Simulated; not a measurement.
The cell is GaBO3 (from a published structure); cell and atoms were relaxed with r2SCAN. The symmetry is R-3c (No. 167, trigonal); conventional cell a = 4.572 Å, c = 14.198 Å, 8.57 Å³ an atom. Around Ga lie 6 O at 1.99 Å; around B lie 3 O at 1.38 Å; around O lie 1 B at 1.38 Å and 2 Ga at 1.99 Å.

```yaml
crystal:
  lattice:
    - [2.28606, 1.31986, 4.73257]
    - [-2.28606, 1.31986, 4.73257]
    - [0.00000, -2.63972, 4.73257]
  atoms:
    - { symbol: Ga, position: [0.00000, 0.00000, 0.00000] }
    - { symbol: Ga, position: [0.50000, 0.50000, 0.50000] }
    - { symbol: B, position: [0.25000, 0.25000, 0.25000] }
    - { symbol: B, position: [0.75000, 0.75000, 0.75000] }
    - { symbol: O, position: [0.55102, 0.25000, 0.94898] }
    - { symbol: O, position: [0.94898, 0.55102, 0.25000] }
    - { symbol: O, position: [0.25000, 0.94898, 0.55102] }
    - { symbol: O, position: [0.44898, 0.75000, 0.05102] }
    - { symbol: O, position: [0.05102, 0.44898, 0.75000] }
    - { symbol: O, position: [0.75000, 0.05102, 0.44898] }
```

The questions ask for values computed with a PAW code on this geometry. Computed at 0 K without zero-point motion; no magnetic order is allowed.

Given (6×6×6 mesh): The r2SCAN gap is direct at Γ: 5.04 eV.

Task: Estimate the gap with PBE+SOC on 6×6×6.

Result: With PBE+SOC the gap is 4.29 eV and direct, at Γ. Spin-orbit coupling itself accounts for -0.01 eV. The gap differs by -0.75 eV from r2SCAN's.

Task: Estimate the gap with HSE06 on 4×4×4.

Result: With HSE06 the gap is 6.26 eV and direct, at Γ. The gap differs by +1.22 eV from r2SCAN's.

Task: What does PBE0 give for the gap (4×4×4 mesh)?

Result: With PBE0 the gap is 7.01 eV and direct, at Γ. The gap differs by +1.97 eV from r2SCAN's.

Task: What do these levels agree on?

Result: r2SCAN covers 38 % of the step from PBE to HSE06. Spin-orbit coupling moves the least or the direct gap by up to 0.01 eV, so it can be left out where a tenth of an eV counts. All these functionals give a gap of the same kind, direct.

Only the levels marked +SOC include spin-orbit coupling.

The meshes of the hybrids are coarse, so their gaps aren't converged to the digits shown.

Time and hardware: 7 timed runs behind this (inputs of 10 atoms) took 4.3 to 48 s of wall time each (median 25 s), on 2 threads of AMD EPYC 7R13 (Zen 3), plus one NVIDIA H100 GPU for 3 of the runs. For example: PBE band structure, 4.3 s on 2 threads; r2SCAN single point, 7.1 s on 2 threads; PBE relaxation, 25 s on 2 threads; r2SCAN relaxation, 35 s on 2 threads; PBE0 single point, 36 s on one NVIDIA H100 GPU, with 2 threads; HSE06 single point, 48 s on one NVIDIA H100 GPU, with 2 threads. This isn't a like-for-like benchmark. The hosts were shared, and the program was a development build.
